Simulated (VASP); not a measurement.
Write the native input for VASP 6.6.1 that does the following.

```yaml
Task: single point
Functional: PBE
Potentials_or_basis: VASP PAW PBE potentials, release 64 (Pb_d, Sn_d)
Cutoff: 520 eV
k_mesh: 6 × 6 × 6
Occupations: gaussian, width 0.1 eV
Spin: no spin polarisation
Dipole_correction: no
Further_INCAR_settings: ALGO = Normal; EDIFF = 1e-06; NBANDS = 21
```

The structure of SnPb lies in POSCAR:

```
SnPb
1.0
    0.0000000000      3.3194506735      3.3194506735
    3.3194506735      0.0000000000      3.3194506735
    3.3194506735      3.3194506735      0.0000000000
Pb Sn
1 1
Direct
    0.0000000000      0.0000000000      0.0000000000
    0.7500000000      0.7500000000      0.7500000000
```

The cell comes from a database or a generator and needn't be the stable form of this composition.

The cell isn't the ideal one: Si replaced by Pb, lengths x 1.084, strained and moved within the space group.

These files were run (other wordings do the same):

INCAR

```
SYSTEM = SnPb
PREC = Accurate
ENCUT = 520
EDIFF = 1E-6
ISMEAR = 0
SIGMA = 0.1
LREAL = .FALSE.
LASPH = .TRUE.
NELM = 100
ALGO = Normal
ISIF = 2
LWAVE = .FALSE.
LCHARG = .TRUE.
GGA = PE
LELF = .TRUE.
LVHAR = .TRUE.
NBANDS = 21
```

KPOINTS

```
Automatic mesh
0
G
  6 6 6
  0 0 0
```

Potentials or basis: VASP PAW PBE potentials, release 64 (Pb_d, Sn_d).

The run is started by

```sh
$ cat potpaw_PBE.64/Pb_d/POTCAR potpaw_PBE.64/Sn_d/POTCAR > POTCAR
$ mpirun -np 1 vasp_std > vasp.out
```

It gave:

The pressure is 4.0 GPa. The band gap on the k mesh is none (metal or under the smearing width).

Run time: 13 s on 1 thread of Intel(R) Xeon(R) Platinum 8488C (Sapphire Rapids), with other jobs on the host, peak memory 0.21 GiB.
